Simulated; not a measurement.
## From band curvature to drive current

Plane-wave DFT, PBE, scalar-relativistic PAW potentials, cutoff 420 eV, no spin-orbit coupling; no spin polarisation. Relaxed crystals whose conduction band edge is a single valley at Γ; masses by central differences along the Cartesian axes of the standard setting.

| crystal | gap (eV) | gap kind | m_x | m_y | m_z (mₑ) |
| --- | --- | --- | --- | --- | --- |
| CdS (P6_3mc) | 1.11 | direct | 0.128 | 0.128 | 0.119 |
| TiO₂ (P4_2/mnm) | 1.86 | direct | 1.16 | 1.16 | 0.577 |
| Rb₂S (Fm-3m) | 1.96 | indirect | 0.343 | 0.343 | 0.343 |
| ZnSe (F-43m) | 1.15 | direct | 0.0906 | 0.0906 | 0.0906 |
| SnO₂ (P4_2/mnm) | 0.68 | direct | 0.17 | 0.17 | 0.157 |
| Ga₂O₃ (C2/m) | 2.01 | indirect | 0.22 | 0.231 | 0.211 |

Q: Take a film 5 nm thick, normal along z, current along x, at 300 K. Work out the injection velocity, the density-of-states capacitance and the confinement shift.

A: For a non-degenerate gas v_T = √(2k_BT/πm_x) = 5.38×10⁶ cm/s ÷ √(m_x/mₑ); one valley with both spins has C_Q = e²√(m_x m_y)/πħ² = 66.9 μF/cm² × √(m_x m_y)/mₑ; hard walls lift the first subband by ħ²π²/(2m_z t²) = 376 meV nm² ÷ (t² m_z/mₑ).
| crystal | v_T (10⁷ cm/s) | C_Q (μF/cm²) | shift (meV) |
| --- | --- | --- | --- |
| CdS (P6_3mc) | 1.50 | 8.6 | 126 |
| TiO₂ (P4_2/mnm) | 0.50 | 77.6 | 26 |
| Rb₂S (Fm-3m) | 0.92 | 22.9 | 44 |
| ZnSe (F-43m) | 1.79 | 6.1 | 166 |
| SnO₂ (P4_2/mnm) | 1.30 | 11.4 | 96 |
| Ga₂O₃ (C2/m) | 1.15 | 15.1 | 71 |

Q: With a gate oxide of 1 nm equivalent thickness (3.45 μF/cm²), which gives the most current per gate overdrive in the ballistic limit?

A: The gate capacitance is the series value C_G = 1/(1/C_ox + 1/C_Q), and the current goes as C_G v_T: ZnSe (F-43m) 1.00, CdS (P6_3mc) 0.94, SnO₂ (P4_2/mnm) 0.88, Ga₂O₃ (C2/m) 0.82, Rb₂S (Fm-3m) 0.70, TiO₂ (P4_2/mnm) 0.42 (relative). For an isotropic mass C_G v_T peaks where C_Q = C_ox, at about 0.05 mₑ. This measure doesn't part those within 10 % of the top value: ZnSe (F-43m), CdS (P6_3mc). C_Q is the degenerate value and v_T the non-degenerate one; at high drain bias only forward-going states fill, which halves C_Q, while degeneracy raises the velocity, so values within about 10 % of each other aren't ranked. Scattering and the charge centroid are left out, and so are side valleys, which confinement lifts less and can make the lowest. Compounds of alkali metals are ruled out in practice, since their ions drift in the gate field. In oxides whose conduction band is of d states, electrons tend to self-trap as polarons, and the band mass says little. Semilocal functionals give gaps too small and so, as a rule, masses too light.

Cost: about 14 core-minutes for the runs cited, on Arm Neoverse V2, Intel Xeon Platinum 8488C (Sapphire Rapids), Arm Neoverse V1 (shared hosts).